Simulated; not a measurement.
Input of a run:

Contents of input.yaml:

```yaml
crystal:
  lattice:
    - [3.158743, 0.0, 0.0]
    - [0.0, 3.158743, 0.0]
    - [0.0, 0.0, 4.459663]
  atoms:
    - { symbol: Zr, position: [0.0, 0.0, 0.0] }
    - { symbol: Ti, position: [0.5, 0.5, 0.5] }
    - { symbol: "N", position: [0.5, 0.5, 0.0] }
    - { symbol: "N", position: [0.0, 0.0, 0.5] }
kpoints:
  mp_grid: { grid: [8, 8, 6] }
scf:
  occupations: { method: fermi_dirac, width: 0.05 }
hamiltonian:
  xc: pbesol
  pseudopotentials: { kind: all_electron, lapw: { basis_error: 0.002 } }
output:
  forces: true
  stress: true
relax:
  f_tol: 0.01
  max_steps: 60
  cell: { p_target: 5 }
```

Potentials or basis: all-electron LAPW, scalar-relativistic.

The run is started by

```sh
$ dft run input.yaml --threads 2 --pin off --max-ram 8192MiB --backend cpu --events-out ev --progress --plain --runs-dir out
```

(1) Estimate the relaxed cell.

(2) What does it give for the relaxed volume?

(3) What does it give for the space group after relaxing (to 0.05 Å)?

Results:

(1) a = 3.098 Å, b = 3.098 Å, c = 4.380 Å, α = 90.00°, β = 90.00°, γ = 90.00°.

(2) 10.51 Å³/atom.

(3) P4/mmm (No. 123).

The PBEsol cell relaxation behind this (4 atoms in its input) needed 59 s of wall time on 2 threads of Arm Neoverse V1, with a peak memory of 0.52 GiB. The host was shared, so the time is rough. The program was a development build.
